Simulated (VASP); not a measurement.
PdRh:

```
CELL_PARAMETERS angstrom
1.37921 0.79629 4.49525
-1.37921 0.79629 4.49525
0.00000 -1.59258 4.49525
ATOMIC_POSITIONS crystal
Pd 0.00000 0.00000 0.00000
Rh 0.50000 0.50000 0.50000
```

The cell comes from a database or a generator and needn't be the stable form of this composition.

```yaml
Program: VASP 6.6.1
Task: relaxation of cell and atoms
Functional: LDA
Potentials_or_basis: VASP PAW LDA potentials, release 64 (Pd, Rh_pv)
Cutoff: 600 eV
k_mesh: 10 × 10 × 10
Occupations: fermi-dirac, width 0.05 eV
Spin: no spin polarisation
```

At the start: pressure -17.3 GPa; volume 14.81 Å³/atom.

Problem. How do energy, volume and symmetry change on relaxing?

Solution. Over 9 steps the energy falls by 65.4 meV/atom and the volume is 13.69 Å³/atom (-7.5 %); space group R-3m (No. 166, to 0.05 Å).

The path:
```csv
step,energy change (eV),largest force (eV/Å),pressure (GPa),volume (Å³)
1,0.0000,0.0000,-17.26,29.62
2,0.5915,0.0000,66.64,23.29
3,-0.1303,0.0000,-1.14,27.51
4,-0.1307,0.0000,-0.27,27.42
5,-0.1307,0.0000,0.15,27.37
6,-0.1308,0.0000,0.15,27.37
7,-0.1308,0.0000,0.15,27.37
8,-0.1308,0.0000,-0.27,27.42
9,-0.1308,0.0000,-0.01,27.39
```

Final structure:
```cif
data_structure
_symmetry_space_group_name_H-M 'P 1'
_symmetry_Int_Tables_number 1
_cell_length_a 4.6364
_cell_length_b 4.6364
_cell_length_c 4.6364
_cell_angle_alpha 33.736
_cell_angle_beta 33.736
_cell_angle_gamma 33.736
_cell_volume 27.39
loop_
_atom_site_label
_atom_site_type_symbol
_atom_site_fract_x
_atom_site_fract_y
_atom_site_fract_z
_atom_site_occupancy
Pd1 Pd 0.00000 0.00000 0.00000 1
Rh1 Rh 0.50000 0.50000 0.50000 1
```

The LDA cell relaxation behind this (2 atoms in its input) took 9.3 min of wall time on one MPI rank of Intel Xeon Platinum 8488C (Sapphire Rapids). Launch command: `mpirun -np 1 vasp_std > vasp.out`. The host was shared with other jobs, which can slow a run.
